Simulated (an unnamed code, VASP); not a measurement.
**PbSe (Clausthalite) in two plane-wave programs**

Aim: how closely do two programs agree when they are given the same cell, functional and k mesh? The cell is taken from a series of VASP runs on this material, whose earlier steps may have relaxed, scaled or displaced it; both programs get it as it stands.

Main program and level: unnamed code; plane waves, with VASP 6.6.1 beside it; relaxation of cell and atoms at r2SCAN and zone-centre phonons at r2SCAN.

### Step 1. Starting point

Symmetry: Fm-3m, No. 225, cubic system. Conventional cell: a = 6.175 Å, b = 6.175 Å, c = 6.175 Å, α = 90.00°, β = 90.00°, γ = 90.00°. Nearest to Pb lie 6 Se at 3.09 Å. Se has 6 Pb at 3.09 Å nearest. Farther neighbours and most contacts between anions are not listed.

### Step 2. The unnamed code: relaxation of cell and atoms, r2SCAN

The unnamed code runs on its default PAW (the set named soft_2) files.

The relaxed volume is the usual yardstick between codes: its relative difference is about their pressure difference at one cell divided by the bulk modulus.

File input.yaml:

```yaml
crystal:
  lattice:
    - [0.0, 3.0873736665, 3.0873736665]
    - [3.0873736665, 0.0, 3.0873736665]
    - [3.0873736665, 3.0873736665, 0.0]
  atoms:
    - { symbol: Pb, position: [0.0, 0.0, 0.0] }
    - { symbol: Se, position: [0.5, 0.5, 0.5] }
hamiltonian:
  xc: r2scan
  pseudopotentials: { kind: paw }
kpoints:
  mp_grid: { grid: [6, 6, 6] }
scf:
  occupations: { method: gaussian, width: 0.05 }
relax:
  f_tol: 0.01
  max_steps: 60
  cell: { stress_tol: 0.05 }
output:
  forces: true
  stress: true
```

Started as:

```bash
$ dft run input.yaml --threads 4 --pin off --max-ram 9216MiB --backend cpu --events-out ev --progress --plain --runs-dir out
```

Numbers of over 12 decimals in the logs are rounded to 6 here.

What it wrote:

```text
Engine: dft, aarch64-unknown-linux-gnu
Pseudopotentials: kind: paw
Pseudopotential: Pb, paw, valence charge 14, recommended cutoff 500 eV (meta_gga), Pb.paw
Pseudopotential: Se, paw, valence charge 16, recommended cutoff 500 eV (meta_gga), Se.paw
Functional definition: r2SCAN
  parameter k0 = 0.174
  parameter k1 = 0.065
  parameter a1 = 4.9479
  exchange = r2scan_x(k0 = k0, k1 = k1, a1 = a1)
  correlation = r2scan_c
Crystal: 2 atoms, lattice volume = 58.857 Å³
Basis set: ecut = 500 eV, 1459 PW (Γ), exchange–correlation on 128×128×128 points (64 copies of the dense FFT grid, shifted against one another)
Bands: 19, of which v1, the nominal top of the filled ones, is band 15 counted from 1 (14 counted from 0)
Symmetry: 48 space group operations
Space group: Fm-3m (ITA 225), of the structure as read, at distance tolerance 3.9e-5 Å
k-points: 16 of 216
Non-local potential: Pb, projectors of the file, l = 0: 2, l = 1: 2, l = 2: 2, l = 3: 2
Non-local potential: Se, projectors of the file, l = 0: 2, l = 1: 2, l = 2: 3, l = 3: 1
PAW form: soft (Blöchl's): semilocal exchange-correlation on the pseudo side does not see the compensation charge
PAW frozen core: Pb, regenerated for the run's functional (the file was generated under x = pbe(κ = 0.804, μ = 0.219515), c = pbe(β = 0.066725))
PAW frozen core: Se, regenerated for the run's functional (the file was generated under x = pbe(κ = 0.804, μ = 0.219515), c = pbe(β = 0.066725))
PAW one-centre angular grid: Pb, 590 points (default); XC on 160 Gauss nodes
PAW one-centre angular grid: Se, 590 points (default); XC on 160 Gauss nodes
Initial density: superposition of atomic densities (neutral atoms: chi_scale 0, normalization atom), corrected by the library's trained network
Initial wavefunctions: pseudopotential atomic-orbital guess
Functional: x = r2scan, c = r2scan; τ floored in thin density (d = 2e-4 eV/Å³)
SCF iter   1: F=—  HF=-17400.337000 eV  |F-HF|=—  |Δ(HF+E_count)|=         —  Δρ=6.14e-3  dr2=2.57e-2  dr2_τ=3.65e-3  ethr=1.77e-3  ⟨swp⟩=6.0  Hψ=1510  notcnv=0
preconditioner: auto → none  [insulator: Δε(μ)=0.688 eV  Ē_g=16.052 eV  σ=0.050 eV  W_gap=1.00  n_scr=14 (ndim 8)  ℏωp=21.6 eV  f_vac=0.023  D(μ)=0.00/eV (n_scr^D=0)  ε∞_Penn≈2.8]
SCF iter   2: F=—  HF=-17400.334828 eV  |F-HF|=—  |Δ(HF+E_count)|=   2.17e-3  Δρ=1.74e-3  dr2=1.23e-3  dr2_τ=3.10e-4  ethr=8.56e-5  ⟨swp⟩=2.0  Hψ=656  notcnv=0
SCF iter   3: F=—  HF=-17400.334916 eV  |F-HF|=—  |Δ(HF+E_count)|=   8.87e-5  Δρ=6.97e-4  dr2=3.18e-4  dr2_τ=1.12e-5  ethr=4.12e-6  ⟨swp⟩=2.0  Hψ=541  notcnv=0
SCF iter   4: F=—  HF=-17400.334936 eV  |F-HF|=—  |Δ(HF+E_count)|=   1.93e-5  Δρ=2.69e-4  dr2=2.59e-5  dr2_τ=1.71e-6  ethr=1.06e-6  ⟨swp⟩=2.0  Hψ=378  notcnv=0
SCF iter   5: F=—  HF=-17400.334948 eV  |F-HF|=—  |Δ(HF+E_count)|=   1.23e-5  Δρ=4.58e-5  dr2=5.78e-7  dr2_τ=1.67e-8  ethr=8.63e-8  ⟨swp⟩=2.8  Hψ=455  notcnv=0
SCF iter   6: F=-17400.334948 eV  HF=-17400.334948 eV  |F-HF|=3.33e-8  |Δ(HF+E_count)|=   2.42e-7  Δρ=1.46e-5  dr2=5.97e-8  dr2_τ=2.18e-9  ethr=3.33e-10  ⟨swp⟩=4.4  Hψ=1083  notcnv=0
SCF 1 converged in 6 iterations: F = -17400.334948 eV  dr2 = 5.97e-8
  greatest PAW one-centre occupation: 1.000 electrons in one spin orbital (limit 2), on the Se atom at site 1 (counted from 0), in its partial waves of l = 2
relax step   1: F+E_penalty+E_count = -17400.33494825 eV  Δ(F+E_penalty+E_count) = +0.000e0 eV  max|allowed force component| = 4.339e-29 eV/Å  Δτ_max = 0.0000 Å  P = +0.052 GPa  Ω = 58.857 Å³  (6 SCF iters, dr2 threshold 1.00e-7 eV, accepted)
[...]
relax step   2: F+E_penalty+E_count = -17400.33495250 eV  Δ(F+E_penalty+E_count) = -4.251e-6 eV  max|allowed force component| = 4.207e-30 eV/Å  Δτ_max = 0.0000 Å  P = -0.025 GPa  Ω = 58.944 Å³  energy of the carried Pulay correction = -3.097e-6 eV  (6 SCF iters, dr2 threshold 6.76e-9 eV, accepted)
[...]
relax step   3: F+E_penalty+E_count = -17400.33495743 eV  Δ(F+E_penalty+E_count) = -4.928e-6 eV  max|allowed force component| = 8.217e-30 eV/Å  Δτ_max = 0.0000 Å  P = -0.025 GPa  Ω = 58.944 Å³  stress off target by 2.48e-2 GPa  SCF on the basis re-selected at this cell (its energy is not comparable with the rows above)  (4 SCF iters)
basis re-selected at this cell: Δ(F+E_penalty+E_count) = -4.928e-6 eV, ΔP = -0.000 GPa vs the last step (what re-selecting the basis moved, of the pressure what is left beyond the Pulay correction that the steps carried, after the strain that the cell walked since its last selection, with what the two solves' SCF thresholds leave and, on support functions, any second-order correction that the steps lacked; it is no m [...]
SCF converged after 4 iterations
Free energy (F): -17400.334957 eV
Harris-Foulkes:  -17400.334957 eV  (|F-HF|=7.28e-12)
Internal energy: -17400.334957 eV  (E = F + TS)
E sigma→0 (E₀):  -17400.334957 eV
Fermi energy:    8.747620 eV
--- Per-component energies (eV) ---
  E_band       = -457.025255
  E_kinetic    = 405.140573
  E_local      = -3575.136203  (includes V_loc(G=0)·N_el)
  E_nonlocal   = -244.729467
  E_hartree    = 1662.719353
  E_xc         = -307.239809
  E_vxc        = -251.367486  (∫ρ·V_xc dr)
  E_paw        = -12356.129382  (= ΣΔE_a)
  E_vpaw       = -132.037789  (= ΣTr[D̂ρ^β])
  E_aug_tail   = -0.000181  (compensation charges beyond the density's cutoff)
  E_vtau       = 15.666573  (kinetic-family band-sum trace: ∫τ·v_τ [+ j·A + Jᵃ·Aᵃ] dr)
  E_ewald      = -2984.160573
  E_core_change = -0.799268  (= ΣΔE_core)
  E_smearing   = -0.000000  (= −TS)
  E_closure    = 0.000000  (closes the sum)
  Σ components = -17400.334957   (vs F -17400.334957, Δ=0.00e0)
--- Forces (eV/Å), atoms counted from 1 ---
  atom   1  Pb    -0.00000000     0.00000000    -0.00000000
  atom   2  Se     0.00000000    -0.00000000    -0.00000000
  max |Σ_I F_I| component: 1.51e-29 eV/Å
--- Stress (GPa, compression-positive) ---
       -0.024760      -0.000000      -0.000000
       -0.000000      -0.024760       0.000000
       -0.000000      -0.000000      -0.024760
  P = ⅓ Tr σ = -0.0248 GPa (-0.248 kbar)
--- Relaxed structure (2 steps of the walk, 2 accepted, 1 SCFs on fresh bases) ---
  F+E_penalty+E_count = -17400.33495743 eV   max|allowed force component| = 8.217e-30 eV/Å   (the final SCF, on the basis selected at the relaxed cell)
  cell:  # Å, volume = 58.9444 Å³
    - [0, 3.088903, 3.088903]
    - [3.088903, 0, 3.088903]
    - [3.088903, 3.088903, 0]
  atoms:
    - { symbol: Pb, position: [0, 0, 0] }
    - { symbol: Se, position: [0.5, 0.5, 0.5] }
```

The job ended after 2.8 s (4 threads of Arm Neoverse V1, shared host; peak memory 0.48 GiB; 9.6 s of CPU time).

### Step 3. VASP: relaxation of cell and atoms, r2SCAN

The same cell, functional, mesh and smearing now go to VASP, with its own data sets and cutoff.

Lines of VASP's logs that name or quote its potential files are left out.

File INCAR:

```
SYSTEM = PbSe
PREC = Accurate
ENCUT = 400
EDIFF = 1E-06
NELM = 100
ISMEAR = 0
SIGMA = 0.05
LREAL = .FALSE.
ALGO = Normal
METAGGA = R2SCAN
LASPH = .TRUE.
NBANDS = 16
LORBIT = 11
LWAVE = .FALSE.
LCHARG = .FALSE.
KPAR = 2
IBRION = 2
NSW = 60
ISIF = 3
EDIFFG = -0.01
```

File POSCAR:

```
PbSe
1.0
    0.0000000000      3.0873736665      3.0873736665
    3.0873736665      0.0000000000      3.0873736665
    3.0873736665      3.0873736665      0.0000000000
Pb Se
1 1
Direct
    0.0000000000      0.0000000000      0.0000000000
    0.5000000000      0.5000000000      0.5000000000
```

File KPOINTS:

```
Automatic mesh
0
Gamma
6 6 6
0 0 0
```

The projector-augmented-wave data sets are Pb_d and Se (PBE family, release 64).

Started as:

```bash
$ mpirun -np 2 vasp_std
```

What it wrote:

```text
[banner, memory and clock lines left out]
running    2 mpi-ranks, on    1 nodes
 distrk:  each k-point on    1 cores,    2 groups
 distr:  one band on    1 cores,    1 groups

 POSCAR found type information on POSCAR PbSe
 POSCAR found :  2 types and       2 ions
|                                                                             |
|               ----> ADVICE to this user running VASP <----                  |
|                                                                             |
|     You enforced a specific xc type in the INCAR file but a different       |
|     [... a line on the potential file left out ...]
|     I HOPE YOU KNOW WHAT YOU ARE DOING!                                     |
|                                                                             |

 LDA part: xc-table for (None), standard interpolation
 POSCAR, INCAR and KPOINTS ok, starting setup
 FFT: planning ... GRIDC
 FFT: planning ... GRID_SOFT
 FFT: planning ... GRID
 WAVECAR not read
 entering main loop
       N       E                     dE             d eps       ncg     rms          rms(c)
DAV:   1     0.838201545131E+02    0.83820E+02   -0.86002E+03   512   0.106E+03
DAV:   2    -0.661116495106E+02   -0.14993E+03   -0.14587E+03   560   0.307E+02
DAV:   3    -0.764917034382E+02   -0.10380E+02   -0.10296E+02   664   0.858E+01
DAV:   4    -0.766864071256E+02   -0.19470E+00   -0.19467E+00   632   0.143E+01
DAV:   5    -0.766935512946E+02   -0.71442E-02   -0.71441E-02   728   0.239E+00    0.295E+00
DAV:   6    -0.719388549209E+02    0.47547E+01   -0.19973E+00   592   0.248E+01    0.218E+00
DAV:   7    -0.719239579398E+02    0.14897E-01   -0.23690E-01   648   0.412E+00    0.112E+00
DAV:   8    -0.719354008569E+02   -0.11443E-01   -0.15366E-02   664   0.154E+00    0.527E-01
DAV:   9    -0.719396703559E+02   -0.42695E-02   -0.78442E-03   624   0.105E+00    0.176E-01
DAV:  10    -0.719395027288E+02    0.16763E-03   -0.37611E-04   664   0.291E-01    0.737E-02
DAV:  11    -0.719395930289E+02   -0.90300E-04   -0.45191E-04   688   0.278E-01    0.470E-02
DAV:  12    -0.719395608914E+02    0.32138E-04   -0.93914E-05   664   0.146E-01    0.687E-03
DAV:  13    -0.719395610349E+02   -0.14354E-06   -0.82455E-06   728   0.358E-02
   1 F= -.71939561E+02 E0= -.71939561E+02  d E =-.719396E+02
 curvature:   0.00 expect dE= 0.000E+00 dE for cont linesearch  0.000E+00
 trial: gam= 0.00000 g(F)=  0.123E-60 g(S)=  0.472E-06 ort = 0.000E+00 (trialstep = 0.100E+01)
 search vector abs. value=  0.472E-06
 reached required accuracy - stopping structural energy minimisation
```

OUTCAR, selected parts (step 3):

```text
ion  position               nearest neighbor table
   1  0.000  0.000  0.000-   2 3.09   2 3.09   2 3.09   2 3.09   2 3.09   2 3.09
   2  0.500  0.500  0.500-   1 3.09   1 3.09   1 3.09   1 3.09   1 3.09   1 3.09

  LATTYP: Found a face centered cubic cell.
 ALAT       =     6.1747473330

 Subroutine GETGRP returns: Found 48 space group operations
 (whereof 48 operations were pure point group operations)

The static configuration has the point symmetry O_h .

 Found     16 irreducible k-points:

   k-points           NKPTS =     16   k-points in BZ     NKDIM =     16   number of bands    NBANDS=     16

   dimension x,y,z NGX =    28 NGY =   28 NGZ =   28
   dimension x,y,z NGXF=    56 NGYF=   56 NGZF=   56

   ENCUT  =  400.0 eV  29.40 Ry    5.42 a.u.   7.12  7.12  7.12*2*pi/ulx,y,z

   NELECT =      20.0000    total number of electrons

 k-points in reciprocal lattice and weights: Automatic mesh
   0.00000000  0.00000000  0.00000000       0.005
   0.16666667  0.00000000  0.00000000       0.037
   0.33333333  0.00000000  0.00000000       0.037
   0.50000000  0.00000000  0.00000000       0.019
   0.16666667  0.16666667  0.00000000       0.028
   0.33333333  0.16666667  0.00000000       0.111
   0.50000000  0.16666667  0.00000000       0.111
  -0.33333333  0.16666667  0.00000000       0.111
  -0.16666667  0.16666667  0.00000000       0.056
[...]
-0.33333333  0.33333333  0.16666667       0.111
  -0.33333333  0.50000000  0.16666667       0.056

 average (electrostatic) potential at core
       1 -98.8003       2 -57.4813

 E-fermi :   4.7832

 k-point     1 :       0.0000    0.0000    0.0000
  band No.  band energies     occupation
    ...
      6      -9.3303      2.00000
      7      -1.8051      2.00000
      8       2.6880      2.00000
      9       2.6880      2.00000
     10       2.6880      2.00000
     11       9.5730      0.00000
     12       9.5730      0.00000
     13       9.5730      0.00000
     14      11.6081      0.00000
     15      11.6081      0.00000
    ...

 k-point     2 :       0.1667    0.0000    0.0000
  band No.  band energies     occupation
    ...
      6      -9.1257      2.00000
      7      -2.4759      2.00000
      8       2.7617      2.00000
      9       2.7617      2.00000
     10       3.1644      2.00000
     11       8.0172      0.00000
     12       8.5299      0.00000
     13       8.5300      0.00000
     14      11.3828      0.00000
     15      12.1914      0.00000
    ...

 k-point     3 :       0.3333    0.0000    0.0000
  band No.  band energies     occupation
    ...
      6      -8.6229      2.00000
      7      -3.6940      2.00000
      8       2.9557      2.00000
      9       2.9557      2.00000
     10       3.9672      2.00000
     11       6.2105      0.00000
     12       7.1468      0.00000
     13       7.1468      0.00000
     14      12.1509      0.00000
     15      13.6733      0.00000
    ...

  Total        0.0025549      0.0025549      0.0025549      0.0000000      0.0000000     -0.0000000
  in kB        0.0695474      0.0695474      0.0695474      0.0000000      0.0000000     -0.0000000
  external PRESSURE =       0.0695474 kB  Pullay stress =       0.0000000 kB

  energy-cutoff  :      400.00
  volume of cell :       58.86
      direct lattice vectors                 reciprocal lattice vectors
     0.000000000  3.087373667  3.087373667    -0.161949946  0.161949946  0.161949946
     3.087373667  0.000000000  3.087373667     0.161949946 -0.161949946  0.161949946
     3.087373667  3.087373667  0.000000000     0.161949946  0.161949946 -0.161949946

 POSITION                                       TOTAL-FORCE (eV/Angst)
 -----------------------------------------------------------------------------------
      0.00000      0.00000      0.00000        -0.000000     -0.000000     -0.000000
      3.08737      3.08737      3.08737         0.000000      0.000000      0.000000
 -----------------------------------------------------------------------------------
    total drift:                               -0.000000      0.000000      0.000000

  FREE ENERGIE OF THE ION-ELECTRON SYSTEM (eV)
  ---------------------------------------------------
  free  energy   TOTEN  =       -71.9395610349 eV

  energy  without entropy=      -71.9395610349  energy(sigma->0) =      -71.93956103

 reached required accuracy - stopping structural energy minimisation

 total charge
# of ion       s       p       d       tot
------------------------------------------
    1        1.476   0.502   9.833  11.810
    2        1.460   2.386   0.016   3.862
--------------------------------------------------
tot          2.937   2.887   9.848  15.672

[... 3 further parts left out ...]
```

CONTCAR:

```
PbSe
   1.00000000000000
     0.0000000000000000    3.0873736665000000    3.0873736665000000
     3.0873736665000000    0.0000000000000000    3.0873736665000000
     3.0873736665000000    3.0873736665000000    0.0000000000000000
  Pb              Se
     1     1
Direct
     0.0000000000000000    0.0000000000000000    0.0000000000000000
     0.5000000000000000    0.5000000000000000    0.5000000000000000
```

### Step 4. Differences

Known differences besides the potentials themselves: VASP keeps PBE cores, the unnamed code makes them for the functional; both relaxations stop at a tolerance, which leaves soft axes loose, and VASP keeps its plane-wave basis; the data sets hold 30 valence electrons in the unnamed code (default PAW (the set named soft_2) files) and 20 in VASP; the cutoff is 500 eV in the unnamed code and 400 eV in VASP; the unnamed code adds a Pulay correction to the stress that steers its cell, VASP none. Total energies have different zeros and are not compared.

The two programs side by side:

```
                                         quantity  unnamed  VASP  difference
                                      volume (Å³)   58.94  58.86     +0.15 %
edge a after relaxation, in the typed setting (Å)   4.368  4.366     +0.05 %
```

The walks stopped with -0.02 GPa left in the unnamed code and 0.01 GPa in VASP; each walk ends within a tolerance, so the volume difference is uncertain by about these residues over the bulk modulus, most in soft cells.

[end of part 1 of 2]

[Lines on the potential files, build, host, timing and source positions are cut from VASP's logs without a mark.]

[Logs are printed without paths, hosts, clocks, repeated set-up lines and the standing remarks that a program may print on its own settings, such as how far it seeks lower states.]

[Hosts, paths, dates, database ids (printed as entryN), source tags and the programs' standing remarks are cut or masked in the printed files.]
